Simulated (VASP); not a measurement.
# LuN in VASP: one cell, several levels of theory

What does VASP give for the known phase of LuN with 2 atoms a cell, under +2.8 % equal strain in all directions, the cell held fixed? Runs: PBE, r2SCAN. The results are then set beside those of the unnamed code for the same cell.

Program: VASP 6.6.1. PAW datasets, plane waves. Spin-unpolarised throughout; all numbers are computed.

## 1. The system as given

The cell comes from an earlier relaxation with r2SCAN in another program.

It is cubic, Fm-3m (No. 225); conventional cell a = 4.870 Å, 14.43 Å³ an atom. Around Lu lie 6 N at 2.43 Å; around N lie 6 Lu at 2.43 Å.

Structure file:

```cif
data_structure
_symmetry_space_group_name_H-M 'Fm-3m'
_symmetry_Int_Tables_number 225
_cell_length_a 4.8695
_cell_length_b 4.8695
_cell_length_c 4.8695
_cell_angle_alpha 90.000
_cell_angle_beta 90.000
_cell_angle_gamma 90.000
_cell_volume 115.47
loop_
_atom_site_label
_atom_site_type_symbol
_atom_site_symmetry_multiplicity
_atom_site_Wyckoff_symbol
_atom_site_fract_x
_atom_site_fract_y
_atom_site_fract_z
_atom_site_occupancy
Lu1 Lu 4 a 0.00000 0.00000 0.00000 1
N1 N 4 b 0.50000 0.00000 0.00000 1
```

## 2. PBE

Input file INCAR:

```
ENCUT = 520.000000
SIGMA = 0.020000
EDIFF = 1.00e-07
GGA = PE
PREC = Accurate
IBRION = -1
ISIF = 2
ISMEAR = -1
NBANDS = 14
NELM = 120
NSW = 0
LASPH = .TRUE.
LCHARG = .FALSE.
LWAVE = .FALSE.
LREAL = .FALSE.
```

Input file KPOINTS:

```
KPOINTS created by Atomic Simulation Environment
0
Gamma
10 10 10
0 0 0
```

Input file KPOINTS_OPT:

```
special points
7
Reciprocal
0.0000000000 0.0000000000 0.0000000000 1
0.5000000000 0.0000000000 0.5000000000 1
0.6250000000 0.2500000000 0.6250000000 1
0.3750000000 0.3750000000 0.7500000000 1
0.5000000000 0.5000000000 0.5000000000 1
0.5000000000 0.2500000000 0.7500000000 1
0.0000000000 0.5000000000 0.5000000000 1
```

Input file POSCAR:

```
Lu N
 1.0000000000000000
     0.0000000000000000    2.4347631184999998    2.4347631184999998
     2.4347631184999998    0.0000000000000000    2.4347631184999998
     2.4347631184999998    2.4347631184999998    0.0000000000000000
 Lu  N
   1   1
Cartesian
  0.0000000000000000  0.0000000000000000  0.0000000000000000
  2.4347631184999994  2.4347631184999994  2.4347631184999994
```

The run uses the recommended PBE PAW datasets (14 valence electrons a neutral cell).

Run with:

```bash
> mpirun -np 1 vasp_std
```

Printed to the terminal (iteration lines stand in OSZICAR):

```text
POSCAR found type information on POSCAR LuN
 POSCAR found :  2 types and       2 ions
 LDA part: xc-table for (Slater+PW92), standard interpolation
 POSCAR, INCAR and KPOINTS ok, starting setup
 FFT: planning ... GRIDC
 FFT: planning ... GRID_SOFT
 FFT: planning ... GRID
 WAVECAR not read
 entering main loop
 Start KPOINTS_OPT (optional k-point list driver)
k-point batch [1-7\7]
```

OSZICAR:

```text
N       E                     dE             d eps       ncg     rms          rms(c)
DAV:   1     0.419510808667E+02    0.41951E+02   -0.65863E+03  1956   0.117E+03
DAV:   2    -0.161863201630E+02   -0.58137E+02   -0.52673E+02  2238   0.422E+02
DAV:   3    -0.187210311679E+02   -0.25347E+01   -0.25225E+01  1880   0.751E+01
DAV:   4    -0.187343633927E+02   -0.13332E-01   -0.13326E-01  1862   0.313E+00
DAV:   5    -0.187345661372E+02   -0.20274E-03   -0.20274E-03  1780   0.307E-01    0.237E+01
DAV:   6    -0.165790198075E+02    0.21555E+01   -0.99532E+00  2122   0.302E+01    0.210E+01
DAV:   7    -0.164775159849E+02    0.10150E+00   -0.62405E-01  1990   0.818E+00    0.139E+01
DAV:   8    -0.164788914063E+02   -0.13754E-02   -0.78033E-02  1996   0.421E+00    0.318E+00
DAV:   9    -0.164765612378E+02    0.23302E-02   -0.40488E-03  2070   0.796E-01    0.274E-01
DAV:  10    -0.164766617901E+02   -0.10055E-03   -0.42980E-04  2086   0.271E-01    0.758E-02
DAV:  11    -0.164766589738E+02    0.28163E-05   -0.18162E-05  1742   0.455E-02    0.275E-02
DAV:  12    -0.164766592581E+02   -0.28439E-06   -0.51754E-06  2032   0.285E-02    0.887E-03
DAV:  13    -0.164766593188E+02   -0.60609E-07   -0.15038E-07  1150   0.449E-03
   1 F= -.16476659E+02 E0= -.16476659E+02  d E =-.140524E-06
       N       E                     dE             ncg
DAV:   1    -0.303389258516E+03   -0.39983E+04      288
DAV:   2    -0.663565909912E+03   -0.36018E+03      324
DAV:   3    -0.679058532323E+03   -0.15493E+02      276
DAV:   4    -0.679135175012E+03   -0.76643E-01      260
DAV:   5    -0.679137532228E+03   -0.23572E-02      274
DAV:   6    -0.679137545505E+03   -0.13276E-04      292
DAV:   7    -0.679137545783E+03   -0.27876E-06      230
DAV:   8    -0.679137545788E+03   -0.45217E-08      206
```

The lines after F= are the extra pass for the points of KPOINTS_OPT, at fixed density; their E is not a total energy.

Parts of OUTCAR:

```text
k-points           NKPTS =     47   k-points in BZ     NKDIM =     47   number of bands    NBANDS=     14

   NELECT =      14.0000    total number of electrons

   dimension x,y,z NGX =    28 NGY =   28 NGZ =   28
   dimension x,y,z NGXF=    56 NGYF=   56 NGZF=   56

  energy-cutoff  :      520.00
  volume of cell :       28.87
      direct lattice vectors                 reciprocal lattice vectors
     0.000000000  2.434763118  2.434763118    -0.205358787  0.205358787  0.205358787
     2.434763118  0.000000000  2.434763118     0.205358787 -0.205358787  0.205358787
     2.434763118  2.434763118  0.000000000     0.205358787  0.205358787 -0.205358787

 k-points in reciprocal lattice and weights: KPOINTS created by Atomic Simulation Env
   0.00000000  0.00000000  0.00000000       0.001
   0.10000000  0.00000000  0.00000000       0.008
   0.20000000  0.00000000  0.00000000       0.008
   0.30000000  0.00000000  0.00000000       0.008
   0.40000000  0.00000000  0.00000000       0.008
   0.50000000  0.00000000  0.00000000       0.004
   0.10000000  0.10000000  0.00000000       0.006
   0.20000000  0.10000000  0.00000000       0.024
[... 39 more k-points ...]

 E-fermi :   3.6377

 k-point     1 :       0.0000    0.0000    0.0000
  band No.  band energies     occupation
      1     -21.5012      2.00000
      2     -21.5012      2.00000
      3     -21.5012      2.00000
      4      -9.9787      2.00000
      5       3.4412      1.99989
      6       3.4412      1.99989
      7       3.4412      1.99989
      8       6.5385      0.00000
      9       6.9060      0.00000
     10       6.9060      0.00000
     11       6.9060      0.00000
     12       8.9964      0.00000
     13       8.9964      0.00000
     14      15.0117      0.00000

 k-point     2 :       0.1000    0.0000    0.0000
  band No.  band energies     occupation
      1     -21.5690      2.00000
      2     -21.5069      2.00000
      3     -21.5069      2.00000
      4      -9.8200      2.00000
      5       2.6723      2.00000
      6       3.1155      2.00000
      7       3.1155      2.00000
      8       6.8400      0.00000
      9       7.1620      0.00000
     10       7.1620      0.00000
     11       7.3781      0.00000
     12       9.4918      0.00000
     13       9.4918      0.00000
     14      15.6872      0.00000

 k-point     3 :       0.2000    0.0000    0.0000
  band No.  band energies     occupation
      1     -21.7409      2.00000
      2     -21.5220      2.00000
      3     -21.5220      2.00000
      4      -9.3953      2.00000
      5       1.3044      2.00000
      6       2.4439      2.00000
      7       2.4439      2.00000
      8       7.0230      0.00000
      9       7.8443      0.00000
     10       7.8444      0.00000
     11       8.7416      0.00000
     12      10.6973      0.00000
     13      10.6973      0.00000
     14      17.2758      0.00000

 k-point     4 :       0.3000    0.0000    0.0000
  band No.  band energies     occupation
      1     -21.9431      2.00000
      2     -21.5405      2.00000
      3     -21.5405      2.00000
      4      -8.8427      2.00000
      5       0.0264      2.00000
      6       1.8079      2.00000
      7       1.8079      2.00000
      8       7.5525      0.00000
      9       8.8207      0.00000
     10       8.8207      0.00000
     11       9.9792      0.00000
     12      12.1582      0.00000
     13      12.1582      0.00000
     14      17.7002      0.00000

 k-point     5 :       0.4000    0.0000    0.0000
  band No.  band energies     occupation
      1     -22.0994      2.00000
      2     -21.5554      2.00000
      3     -21.5554      2.00000
      4      -8.3590      2.00000
      5      -0.8877      2.00000
      6       1.3823      2.00000
      7       1.3823      2.00000
      8       8.4861      0.00000
      9       9.8270      0.00000
     10       9.8270      0.00000
     11      10.4308      0.00000
     12      13.5168      0.00000
     13      13.5168      0.00000
     14      16.5415      0.00000

[... the tables of k-points 6 to 47 left out ...]

  Total       -2.0227641     -2.0227641     -2.0227641     -0.0000000      0.0000000     -0.0000000
  in kB     -112.2679235   -112.2679235   -112.2679235     -0.0000000      0.0000000     -0.0000000
  external PRESSURE =    -112.2679235 kB  Pullay stress =       0.0000000 kB

 POSITION                                       TOTAL-FORCE (eV/Angst)
 -----------------------------------------------------------------------------------
      0.00000      0.00000      0.00000        -0.000000     -0.000000     -0.000000
      2.43476      2.43476      2.43476         0.000000      0.000000      0.000000
 -----------------------------------------------------------------------------------
    total drift:                                0.000000      0.000000      0.000000

  FREE ENERGIE OF THE ION-ELECTRON SYSTEM (eV)
  ---------------------------------------------------
  free  energy   TOTEN  =       -16.4766593188 eV

  energy  without entropy=      -16.4766591782  energy(sigma->0) =      -16.47665925
```

Hardware: 1 MPI rank of Intel Xeon Platinum 8488C, shared host.

The levels at the points of KPOINTS_OPT are read from vasprun.xml.

Levels at the named points, in eV from the top of band v (v: the last filled band by count, c: the next):

| point | v−1 | v | c | c+1 |
| --- | --- | --- | --- | --- |
| Γ | 0.00 | 0.00 | 3.10 | 3.46 |
| X | -0.60 | -0.60 | 0.39 | 7.17 |
| U | -2.07 | -1.40 | 2.67 | 6.64 |
| K | -2.07 | -1.40 | 2.67 | 6.64 |
| L | -2.21 | -2.21 | 5.98 | 6.49 |
| W | -1.94 | -1.94 | 4.31 | 4.31 |

The PBE gap is 0.39 eV and indirect (Γ to (0.50, 0.50, 0.00)), with 0.99 eV as the least direct one. Pressure: -11.23 GPa; the forces vanish within 0.01 eV/Å.

## 3. Single point with r2SCAN

Input file INCAR:

```
ENCUT = 520.000000
SIGMA = 0.020000
EDIFF = 1.00e-07
ALGO = Normal
METAGGA = R2SCAN
PREC = Accurate
IBRION = -1
ISIF = 2
ISMEAR = -1
NBANDS = 14
NELM = 120
NSW = 0
LASPH = .TRUE.
LCHARG = .TRUE.
LELF = .TRUE.
LWAVE = .FALSE.
LREAL = .FALSE.
```

KPOINTS is that of step 2.

KPOINTS_OPT is that of step 2.

POSCAR is that of step 2.

Run with:

```bash
> mpirun -np 1 vasp_std
```

Standard output, without the iteration lines:

```text
POSCAR found type information on POSCAR LuN
 POSCAR found :  2 types and       2 ions
 -----------------------------------------------------------------------------
|                                                                             |
|                                                                             |
|     You enforced a specific xc type in the INCAR file but a different       |
|     I HOPE YOU KNOW WHAT YOU ARE DOING!                                     |
|                                                                             |
 -----------------------------------------------------------------------------

 LDA part: xc-table for (None), standard interpolation
 POSCAR, INCAR and KPOINTS ok, starting setup
 FFT: planning ... GRIDC
 FFT: planning ... GRID_SOFT
 FFT: planning ... GRID
 WAVECAR not read
 entering main loop
 Start KPOINTS_OPT (optional k-point list driver)
k-point batch [1-7\7]
```

OSZICAR:

```text
N       E                     dE             d eps       ncg     rms          rms(c)
DAV:   1     0.757473843066E+01    0.75747E+01   -0.66592E+03  1822   0.121E+03
DAV:   2    -0.530190312013E+02   -0.60594E+02   -0.54924E+02  2182   0.414E+02
DAV:   3    -0.562086858217E+02   -0.31897E+01   -0.31614E+01  1890   0.889E+01
DAV:   4    -0.562292368223E+02   -0.20551E-01   -0.20538E-01  1882   0.402E+00
DAV:   5    -0.562294944060E+02   -0.25758E-03   -0.25754E-03  1792   0.357E-01    0.269E+01
DAV:   6    -0.513701147543E+02    0.48594E+01   -0.66489E+00  2108   0.341E+01    0.205E+01
DAV:   7    -0.515056974336E+02   -0.13558E+00   -0.34934E-01  1920   0.535E+00    0.123E+01
DAV:   8    -0.515186469259E+02   -0.12949E-01   -0.57478E-02  1970   0.503E+00    0.167E+00
DAV:   9    -0.515160570123E+02    0.25899E-02   -0.86859E-03  2260   0.638E-01    0.646E-01
DAV:  10    -0.515163917865E+02   -0.33477E-03   -0.16394E-03  2054   0.454E-01    0.444E-02
DAV:  11    -0.515163772048E+02    0.14582E-04   -0.11110E-04  2046   0.122E-01    0.254E-02
DAV:  12    -0.515164032701E+02   -0.26065E-04   -0.12770E-05  1918   0.311E-02    0.718E-03
DAV:  13    -0.515163991792E+02    0.40908E-05   -0.32902E-07  1930   0.550E-03    0.113E-03
DAV:  14    -0.515164003393E+02   -0.11601E-05   -0.28655E-08   990   0.324E-03    0.126E-03
DAV:  15    -0.515164000422E+02    0.29717E-06   -0.89241E-09   748   0.196E-03    0.259E-04
DAV:  16    -0.515164001328E+02   -0.90599E-07   -0.35361E-09   706   0.168E-03
   1 F= -.51516400E+02 E0= -.51516400E+02  d E =-.199571E-10
       N       E                     dE             ncg
DAV:   1    -0.355299052380E+03   -0.40502E+04      276
DAV:   2    -0.735359515236E+03   -0.38006E+03      318
DAV:   3    -0.753331334405E+03   -0.17972E+02      282
DAV:   4    -0.753424277827E+03   -0.92943E-01      268
DAV:   5    -0.753426871355E+03   -0.25935E-02      264
DAV:   6    -0.753426886196E+03   -0.14841E-04      284
DAV:   7    -0.753426886601E+03   -0.40447E-06      230
DAV:   8    -0.753426886604E+03   -0.35111E-08      206
```

OUTCAR, selected sections:

```text
k-points           NKPTS =     47   k-points in BZ     NKDIM =     47   number of bands    NBANDS=     14

   NELECT =      14.0000    total number of electrons

   dimension x,y,z NGX =    28 NGY =   28 NGZ =   28
   dimension x,y,z NGXF=    56 NGYF=   56 NGZF=   56

  energy-cutoff  :      520.00
  volume of cell :       28.87
      direct lattice vectors                 reciprocal lattice vectors
     0.000000000  2.434763118  2.434763118    -0.205358787  0.205358787  0.205358787
     2.434763118  0.000000000  2.434763118     0.205358787 -0.205358787  0.205358787
     2.434763118  2.434763118  0.000000000     0.205358787  0.205358787 -0.205358787

 k-points in reciprocal lattice and weights: KPOINTS created by Atomic Simulation Env
   0.00000000  0.00000000  0.00000000       0.001
   0.10000000  0.00000000  0.00000000       0.008
   0.20000000  0.00000000  0.00000000       0.008
   0.30000000  0.00000000  0.00000000       0.008
   0.40000000  0.00000000  0.00000000       0.008
   0.50000000  0.00000000  0.00000000       0.004
   0.10000000  0.10000000  0.00000000       0.006
   0.20000000  0.10000000  0.00000000       0.024
[... 39 more k-points ...]

 E-fermi :   3.6130

 k-point     1 :       0.0000    0.0000    0.0000
  band No.  band energies     occupation
      1     -22.6949      2.00000
      2     -22.6949      2.00000
      3     -22.6949      2.00000
      4     -10.9560      2.00000
      5       3.2400      2.00000
      6       3.2400      2.00000
      7       3.2400      2.00000
      8       7.0262      0.00000
      9       7.1209      0.00000
     10       7.1209      0.00000
     11       7.1209      0.00000
     12       9.2011      0.00000
     13       9.2011      0.00000
     14      15.7968      0.00000

 k-point     2 :       0.1000    0.0000    0.0000
  band No.  band energies     occupation
      1     -22.7619      2.00000
      2     -22.7003      2.00000
      3     -22.7003      2.00000
      4     -10.7997      2.00000
      5       2.5005      2.00000
      6       2.9093      2.00000
      7       2.9093      2.00000
      8       7.1250      0.00000
      9       7.3814      0.00000
     10       7.3814      0.00000
     11       7.7905      0.00000
     12       9.7111      0.00000
     13       9.7111      0.00000
     14      16.4640      0.00000

 k-point     3 :       0.2000    0.0000    0.0000
  band No.  band energies     occupation
      1     -22.9317      2.00000
      2     -22.7142      2.00000
      3     -22.7142      2.00000
      4     -10.3817      2.00000
      5       1.1277      2.00000
      6       2.2211      2.00000
      7       2.2211      2.00000
      8       7.3113      0.00000
      9       8.0772      0.00000
     10       8.0772      0.00000
     11       9.2087      0.00000
     12      10.9598      0.00000
     13      10.9598      0.00000
     14      18.0047      0.00000

 k-point     4 :       0.3000    0.0000    0.0000
  band No.  band energies     occupation
      1     -23.1318      2.00000
      2     -22.7313      2.00000
      3     -22.7313      2.00000
      4      -9.8400      2.00000
      5      -0.1701      2.00000
      6       1.5647      2.00000
      7       1.5647      2.00000
      8       7.8605      0.00000
      9       9.0719      0.00000
     10       9.0719      0.00000
     11      10.4894      0.00000
     12      12.4784      0.00000
     13      12.4784      0.00000
     14      18.3043      0.00000

 k-point     5 :       0.4000    0.0000    0.0000
  band No.  band energies     occupation
      1     -23.2867      2.00000
      2     -22.7451      2.00000
      3     -22.7451      2.00000
      4      -9.3696      2.00000
      5      -1.0951      2.00000
      6       1.1239      2.00000
      7       1.1239      2.00000
      8       8.8185      0.00000
      9      10.0947      0.00000
     10      10.0947      0.00000
     11      10.9061      0.00000
     12      13.8815      0.00000
     13      13.8815      0.00000
     14      17.2628      0.00000

[... the tables of k-points 6 to 47 left out ...]

  Total       -2.6275540     -2.6275540     -2.6275540      0.0000000      0.0000000      0.0000000
  in kB     -145.8351106   -145.8351106   -145.8351106      0.0000000      0.0000000      0.0000000
  external PRESSURE =    -145.8351106 kB  Pullay stress =       0.0000000 kB

 POSITION                                       TOTAL-FORCE (eV/Angst)
 -----------------------------------------------------------------------------------
      0.00000      0.00000      0.00000        -0.000000      0.000000     -0.000000
      2.43476      2.43476      2.43476         0.000000     -0.000000      0.000000
 -----------------------------------------------------------------------------------
    total drift:                                0.000000      0.000000      0.000000

  FREE ENERGIE OF THE ION-ELECTRON SYSTEM (eV)
  ---------------------------------------------------
  free  energy   TOTEN  =       -51.5164001328 eV

  energy  without entropy=      -51.5164001327  energy(sigma->0) =      -51.51640013
```

Hardware: 1 MPI rank of Intel Xeon Platinum 8488C, shared host.

The levels at the points of KPOINTS_OPT are read from vasprun.xml.

Levels at the named points, in eV from the top of band v (v: the last filled band by count, c: the next):

| point | v−1 | v | c | c+1 |
| --- | --- | --- | --- | --- |
| Γ | 0.00 | 0.00 | 3.79 | 3.88 |
| X | -0.64 | -0.64 | 0.80 | 7.79 |
| U | -2.14 | -1.46 | 3.10 | 7.19 |
| K | -2.14 | -1.46 | 3.10 | 7.19 |
| L | -2.27 | -2.27 | 6.53 | 7.12 |
| W | -1.98 | -1.98 | 4.79 | 4.79 |

r2SCAN gives an indirect gap of 0.80 eV, from Γ to X; the least direct gap is 1.44 eV. Pressure: -14.58 GPa; the forces vanish within 0.01 eV/Å.

The maps below are laid out on this run's own conventional cell (a, b, c = 4.870, 4.870, 4.870 Å).

Density in a lattice plane of the grid's cell (edges 4.87 and 4.87 Å, at 0.000 of the third edge), which holds Lu and N.

Ten even steps from ' ' (0.10 e/Å³) to '@' (3.78 e/Å³):
```
@@%%**==::      ..--**%%@@%%**--..      ::==**%%
**++==::..      ..::--++++++--::..      ..::==++
----::..          ....::::::....          ..::--
....                    ..                    ..
                                                
..                    ......                    
::::....          ..::------::..          ....::
++++--::..      ..::==++**++==::..      ..::--++
@@%%**--..      ::==**%%@@%%**==::      ..--**%%
@@@@##==..    ..::++##@@@@@@##++::..    ..==##@@
@@%%**--..      ::==**%%@@%%**==::      ..--**%%
++++--::..      ..::==++**++==::..      ..::--++
::::....          ..::------::..          ....::
..                    ......                    
                                                
....                    ..                    ..
----::..          ....::::::....          ..::--
**++==::..      ..::--++++++--::..      ..::==++
@@%%**==::      ..--**%%@@%%**--..      ::==**%%
@@@@##++::..    ..==##@@@@@@##==..    ..::++##@@
```
Columns run along the first of these edges and rows up along the second, over one cell in 24 and 20 even steps from the bottom left corner. Atoms in the plane (fractional): Lu at (0.00, 0.00), Lu at (0.50, 0.50), N at (0.00, 0.50), N at (0.50, 0.00).

ELF in the same plane.

Ten even steps from '0' (0.00) to '9' (0.82):
```
001332269996469996223310
112321258999999985212321
333211257999999975211233
221100135677777653100112
322211111222322211111222
777653100112221100135677
999975211233333211257999
999985212321112321258999
469996223310001332269996
038996323200000232369983
469996223310001332269996
999985212321112321258999
999975211233333211257999
777653100112221100135677
322211111222322211111222
221100135677777653100112
333211257999999975211233
112321258999999985212321
001332269996469996223310
000232369983038996323200
```
Columns run along the first of these edges and rows up along the second, over one cell in 24 and 20 even steps from the bottom left corner. Atoms in the plane (fractional): Lu at (0.00, 0.00), Lu at (0.50, 0.50), N at (0.00, 0.50), N at (0.50, 0.00).

Both are smooth fields of the valence electrons: close to the nuclei they are not physical.

Outside the cores ELF peaks at 0.83 in the shell around N, 0.7 Å from N.

## 4. What came out

```
 level  gap (eV)  pressure (GPa)  unnamed: gap (eV)  unnamed: pressure (GPa)
   PBE      0.39          -11.23              0.12                   -9.94
r2SCAN      0.80          -14.58              0.49                  -13.03
```

The gap spans 0.39 eV (PBE) to 0.80 eV (r2SCAN). Spin-orbit coupling is left out, though the cell holds Lu (Z = 71); in an element this heavy it can shift bands and gaps by tenths of an eV. At this one volume the pressure spans -14.6 GPa (r2SCAN) to -11.2 GPa (PBE): PBE wants the largest cell and r2SCAN the smallest. The two programs agree on the gap within 0.32 eV. The two codes have different PAW datasets and cutoffs. VASP's cell holds 14 valence electrons and the unnamed code's 30.

Wall-clock times with 2 atoms in the input: PBE single point, 17 s; r2SCAN single point, 79 s. They ran on one MPI rank of Intel Xeon Platinum 8488C. This isn't a like-for-like benchmark. The machines were shared, so the times are rough.
